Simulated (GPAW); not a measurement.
The system is Mo2SeS3.

```
Mo Se S
1.0
     3.21728    0.00000    0.00000
    -1.60864    2.78625    0.00000
     0.00000    0.00000   13.09157
Mo Se S
2 1 3
Direct
  0.00000 0.00000 0.25673
  0.33333 0.66667 0.74772
  0.33333 0.66667 0.12667
  0.33333 0.66667 0.37353
  0.00000 0.00000 0.62992
  0.00000 0.00000 0.86545
```

The cell comes from a database or a generator and needn't be the stable form of this composition.

Base run:

* Program: GPAW 26.7.0
* Functional: PBEsol
* Potentials or basis: PAW data sets generated in the run's folder for this functional
* Cutoff: 600 eV
* Basis: pw
* k mesh: 7 × 7 × 2
* Occupations: fermi-dirac, width 0.05 eV
* Spin: no spin polarisation
* Hubbard terms: Mo d U = 3 eV

Its results: pressure -2.9 GPa; largest force 0.110 eV/Å.

**Question.** After a change of settings the same cell gave: pressure 3.5 GPa; largest force 0.097 eV/Å. Which change was it?
A. hubbard terms from Mo d U = 3 eV to none
B. hubbard terms from Mo d U = 3 eV to Mo d U = 6 eV
C. k mesh from 7 × 7 × 2 to 6 × 6 × 2; hubbard terms from Mo d U = 3 eV to none
D. k mesh from 7 × 7 × 2 to 10 × 10 × 2; hubbard terms from Mo d U = 3 eV to none

**Answer.** B.

Caveats: this functional lacks dispersion, which binds the layers, so the pressure and a relaxed spacing across them are unreliable.

Not every run made on this cell is shown here.

Wall times with 6 atoms in the input: PBEsol single point, 1.7 min; PBEsol band structure (2 runs), 4.3 to 4.7 min each; PBEsol+U band structure (6 runs), 4.3 to 7.7 min each. They ran on one thread of Arm Neoverse V1 or Arm Neoverse V2. The times give a sense of scale, and aren't a controlled comparison. The hosts were shared with other jobs, which can slow a run.
